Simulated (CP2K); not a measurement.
**K2Se under changes of volume**

One of the cells (37.690 Å³/atom); the others are scaled copies at fixed shape and fractional positions:

```
Se K
1.0
     5.42775    0.00000    0.00000
     2.71388    4.70057    0.00000
     2.71388    1.56686    4.43174
Se K
1 2
Direct
  0.00000 0.00000 0.00000
  0.75000 0.75000 0.75000
  0.25000 0.25000 0.25000
```

- Program: CP2K 2026.2
- Functional: LDA
- Potentials or basis: GTH_POTENTIALS Se GTH-PADE-q6, K GTH-PADE-q9; TZVP-MOLOPT-PBE-GTH basis
- Density cutoff: 6123 eV
- k mesh: 6 × 6 × 6
- Occupations: fermi-dirac, width 0.05 eV
- Spin: no spin polarisation

| volume (Å³/atom) | energy over the lowest point (meV/atom) | pressure (GPa) | gap on the mesh (eV) |
| --- | --- | --- | --- |
| 35.428 | 0.00 | -0.6 | 1.99 |
| 36.182 | 3.71 | -1.0 | 1.95 |
| 36.936 | 9.03 | -1.3 | 1.91 |
| 37.690 | 15.70 | -1.6 | 1.87 |
| 38.444 | 23.68 | -1.8 | 1.83 |
| 39.197 | 32.80 | -2.0 | 1.79 |
| 39.951 | ? | ? | ? |

Q: What does the run at 39.951 Å³/atom give?

A: Energy over the lowest point 42.87 meV/atom; pressure -2.2 GPa; gap on the mesh 1.75 eV.

Worked out: A Birch-Murnaghan fit of order 3 (a polynomial in V^(-2/3)) to the other rows has no minimum within the range. It gives 42.97 meV/atom at 39.951 Å³/atom, against the run's 42.87, and -dE/dV = -2.3 GPa, against -2.2. A straight line through the other rows of the gap, of slope -1.98 eV per unit of ln V, extrapolates to 1.75 eV, against the run's 1.75.

Energies are extrapolated to zero smearing.

Caveats: the basis of atomic orbitals isn't converged, which shifts pressures, moduli and gaps.

A mesh can miss the band edges. Spin-orbit coupling on Se is left out.

Run times: 7 timed runs behind this (LDA single point; inputs of 3 atoms) took 29 to 39 s of wall time each (median 31 s), on one thread of Arm Neoverse V2. Launch command: `OMP_NUM_THREADS=1 cp2k.psmp -i k2se_eos.inp -o k2se_eos.out`. The hosts were shared with other jobs, which can slow a run.
